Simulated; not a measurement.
What a change of settings does to a run on NbRu

The cell is the one relaxed in the Materials Project (mp-11516), not relaxed further here; entries there can be hypothetical. The listed cell was then made from it by scaling, straining or moving an atom.

First run: DFT, PBEsol, PAW with the program's default frozen-core files, scalar-relativistic.

Command: `dft run input.yaml --threads 1 --pin off --max-ram 2048MiB --backend cpu --events-out ev --progress --plain --runs-dir out` The run took 4 s on 1 thread of Arm Neoverse V1, with other jobs on the host.

```yaml
crystal:
  lattice:
    - [3.2387347942, 0.0, 0.0]
    - [0.0, 3.2387347942, 0.0]
    - [0.0, 0.0, 3.2387347942]
  atoms:
    - { symbol: Nb, position: [0.0, 0.0, 0.0] }
    - { symbol: Ru, position: [0.5, 0.5, 0.5] }
kpoints:
  mp_grid: { grid: [10, 10, 10] }
scf:
  occupations: { method: fermi_dirac, width: 0.03 }
hamiltonian:
  xc: pbesol
  pseudopotentials: { kind: paw }
output:
  forces: true
  stress: true
  eigenvalues: true
  efg: { contact_densities: true }
```

Result: converged; pressure -19.39 GPa; 6 SCF iterations.

Spin polarisation is left out, and whether a magnetic state lies lower isn't shown here.

The input is then changed:

```diff
@@ -10,5 +10,6 @@
   mp_grid: { grid: [10, 10, 10] }
 scf:
-  occupations: { method: fermi_dirac, width: 0.03 }
+  occupations: { method: tetrahedron_uncorrected }
+  algorithm: density_mixing
 hamiltonian:
   xc: pbesol
@@ -19,3 +20,9 @@
   eigenvalues: true
   efg: { contact_densities: true }
+  write_density: true
+  write_potential: true
+  elf: true
+  volumetric_format: npy
+basis:
+  ecutwfc: "14.7 Ry"
```

(1) Predict the outcome of the changed run.

Results:

(1) It converged; energy at zero smearing +5829.3 meV/atom from the first run; pressure -12.58 GPa; 10 SCF iterations.
